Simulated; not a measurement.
## LuSb2: the effect of strain

Crystal: LuSb2.

```xyz
3
Lattice="1.7060 -3.1879 0.0000 1.5798 3.1222 0.0000 0.0000 0.0000 8.6288" Properties=species:S:1:pos:R:3 pbc="T T T"
Lu    0.0000    0.0000    0.0000
Sb    0.7899    1.5611    2.4900
Sb    0.8530   -1.5940    6.1387
```

The cell comes from a database or a generator and needn't be the stable form of this composition.

Alike in all runs:

| Property | Result |
| --- | --- |
| Program | unnamed code |
| Task | single point |
| Functional | PBE |
| Potentials or basis | built-in PAW |
| Cutoff | 420 eV (not typed: the program's choice for these potentials) |
| k mesh | 8 × 8 × 3 |
| Occupations | fermi-dirac, width 0.05 eV |
| Spin | no spin polarisation |
| Kind of strain | shear |

Q: One run gave: largest force 0.05 eV/Å. Which strain did it use?
A. 0.02
B. 0
C. 0.01
D. 0.04
E. -0.02

A: B.

| strain | largest force (eV/Å) |
| --- | --- |
| -0.04 | 0.19 |
| -0.02 | 0.10 |
| -0.01 | 0.07 |
| 0 | 0.05 |
| 0.01 | 0.07 |
| 0.02 | 0.10 |
| 0.04 | 0.19 |

Run times: 7 timed runs behind this (PBE single point; inputs of 3 atoms) needed 5.8 to 12 s of wall time each (median 9.5 s), on 2 threads of Arm Neoverse V2. The hosts were shared, and the program was a development build.
